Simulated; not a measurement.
# PtTe (R-3m): equation of state

The task here is to estimate one member of a computed series from the others.

The COD entry's cell or inner coordinates are ideal or old and differ from later refinements, so a difference from it is no clean test against experiment.

Method: DFT PBE, scalar-relativistic, plane waves, PAW.

The runs add the D3(BJ) dispersion term to the functional named.

**The starting structure**

The structure is trigonal, space group R-3m (No. 166). The conventional cell has a = 3.969 Å, b = 3.969 Å, c = 19.688 Å, α = 90.00°, β = 90.00°, γ = 120.00°. Te (site symmetry 3m) is surrounded by 3 Pt at 2.61 Å. Pt (site symmetry 3m) is surrounded by 3 Te at 2.61 Å and 3 Pt at 2.72 Å.

As a file:

```cif
data_structure
_symmetry_space_group_name_H-M 'R-3m:H'
_symmetry_Int_Tables_number 166
_cell_length_a 3.9685
_cell_length_b 3.9685
_cell_length_c 19.6884
_cell_angle_alpha 90.000
_cell_angle_beta 90.000
_cell_angle_gamma 120.000
_cell_volume 268.53
loop_
_atom_site_label
_atom_site_type_symbol
_atom_site_symmetry_multiplicity
_atom_site_Wyckoff_symbol
_atom_site_fract_x
_atom_site_fract_y
_atom_site_fract_z
_atom_site_occupancy
Te1 Te 6 c 0.66667 0.33333 0.93386 1
Pt1 Pt 6 c 0.00000 0.00000 0.87073 1
```

This cell comes from an earlier session at PBE: 22.378 Å³/atom at 0.00 GPa, on a 10×10×10 mesh.

Volume factors to run: 0.980, 1.020, 0.960, 1.040.

The first run:

Contents of input.yaml:

```yaml
crystal:
  lattice:
    - [1.9709407778, 1.1379231886, 6.5187462635]
    - [-1.9709407778, 1.1379231886, 6.5187462635]
    - [0.0, -2.2758463772, 6.5187462635]
  atoms:
    - { symbol: Te, position: [0.6005264946, 0.6005264946, 0.6005264946] }
    - { symbol: Te, position: [0.3994735054, 0.3994735054, 0.3994735054] }
    - { symbol: Pt, position: [0.8707254775, 0.8707254775, 0.8707254775] }
    - { symbol: Pt, position: [0.1292745225, 0.1292745225, 0.1292745225] }
basis:
  ecutwfc: 420
  ecutrho_ratio: 4
kpoints:
  mp_grid: { grid: [10, 10, 10] }
hamiltonian:
  xc: pbe
  dispersion: d3bj
scf:
  occupations: { method: gaussian, width: 0.05 }
output:
  forces: true
  stress: true
  eigenvalues: true
relax:
  f_tol: 0.01
  max_steps: 40
  cell: { stress_tol: 0.1, fix: [volume] }
```

The run is started by

```bash
> dft run input.yaml --threads 2 --pin off --max-ram 5120MiB --backend cpu --events-out ev --progress --plain --runs-dir out
```

Steps of the session up to this table: Volume × 0.980; Scaling the volume by 1.020; Volume × 0.960; At 1.040 of the relaxed volume.

One table of the session follows, with a row left open; its other results are not shown here.

It belongs to the step «Energy and pressure against volume». 

| volume (Å³/atom) | energy (meV/atom) | pressure (GPa) |
| --- | --- | --- |
| 21.483 | 9.15 | 3.50 |
| 21.930 | ? | ? |
| 22.378 | 0.00 | 0.00 |
| 22.825 | 1.76 | -1.29 |
| 23.273 | 6.82 | -2.40 |

Estimate the missing values for volume (Å³/atom) = 21.930.

Worked estimate for «energy (meV/atom)». A straight line through the neighbours (21.483, 9.15) and (22.378, 0.00) gives 9.15 + (0.00 − 9.15) × (21.930 − 21.483) / (22.378 − 21.483) = 4.58; a parabola fitted to 3 rows on both sides gives 2.47.

The run gave: energy (meV/atom): 2.15; pressure (GPa): 1.58. In «energy (meV/atom)» the line misses by +2.43 and the parabola by +0.32.

Wall time of the runs with 4 atoms in the input, where recorded: PBE+D3(BJ) fixed-volume relaxation (4 runs), 61 to 65 s each; PBE+D3(BJ) single point, 66 s. They ran on 2 threads of Arm Neoverse V2. This isn't a like-for-like benchmark. The hosts were shared, so the times are rough. The program was a development build.
